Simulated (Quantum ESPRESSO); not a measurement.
An input for Quantum ESPRESSO 7.5 (LaSe):

The input pw.in:

```
&CONTROL
  calculation = 'scf'
  prefix = 'pwscf'
  outdir = './tmp'
  pseudo_dir = './pseudo'
  tprnfor = .true.
  tstress = .true.
  disk_io = 'low'
/
&SYSTEM
  ibrav = 0
  nat = 2
  ntyp = 2
  ecutwfc = 45
  ecutrho = 360
  nbnd = 18
  occupations = 'smearing'
  smearing = 'gaussian'
  degauss = 0.01999163
/
&ELECTRONS
  conv_thr = 4d-10
  electron_maxstep = 120
  mixing_beta = 0.3
/
ATOMIC_SPECIES
La   138.9055 la_pbesol_v1.uspp.F.UPF
Se    78.9710 se_pbesol_v1.uspp.F.UPF
CELL_PARAMETERS angstrom
   0.0000000000    3.0300000000    3.0300000000
   3.0300000000    0.0000000000    3.0300000000
   3.0300000000    3.0300000000    0.0000000000
ATOMIC_POSITIONS crystal
La     0.0000000000    0.0000000000    0.0000000000
Se     0.5000000000    0.5000000000    0.5000000000
K_POINTS automatic
4 4 4 0 0 0
HUBBARD {ortho-atomic}
U La-4f 8.0
```

Potentials or basis: GBRV 1.5 PBEsol.

Command:

```bash
$ OMP_NUM_THREADS=1 pw.x -in pw.in > pw.out
```

How does this run end?

The run stopped without a result. It printed:

pw.out:

```text
This program is part of the open-source Quantum ESPRESSO suite
     for quantum simulation of materials; please cite
         "P. Giannozzi et al., J. Phys.:Condens. Matter 21 395502 (2009);
         "P. Giannozzi et al., J. Phys.:Condens. Matter 29 465901 (2017);
         "P. Giannozzi et al., J. Chem. Phys. 152 154105 (2020);
     in publications or presentations arising from this work. More details at

     Message from routine setup:
     using ibrav=0 with symmetry is DISCOURAGED, use correct ibrav instead

 %%%%%%%%%%%%%%%%%%%%%%%%%%%%%%%%%%%%%%%%%%%%%%%%%%%%%%%%%%%%%%%%%%%%%%%%%%%%%%
     Error in routine offset_atom_wfc (1):
     Hubbard manifold with zero occupations is not allowed
 %%%%%%%%%%%%%%%%%%%%%%%%%%%%%%%%%%%%%%%%%%%%%%%%%%%%%%%%%%%%%%%%%%%%%%%%%%%%%%

     stopping ...
```

Time and hardware: the Quantum ESPRESSO run behind this (2 atoms in its input) lasted 0.21 s of wall time on one thread of Arm Neoverse V1. The host was shared, so the time is rough.
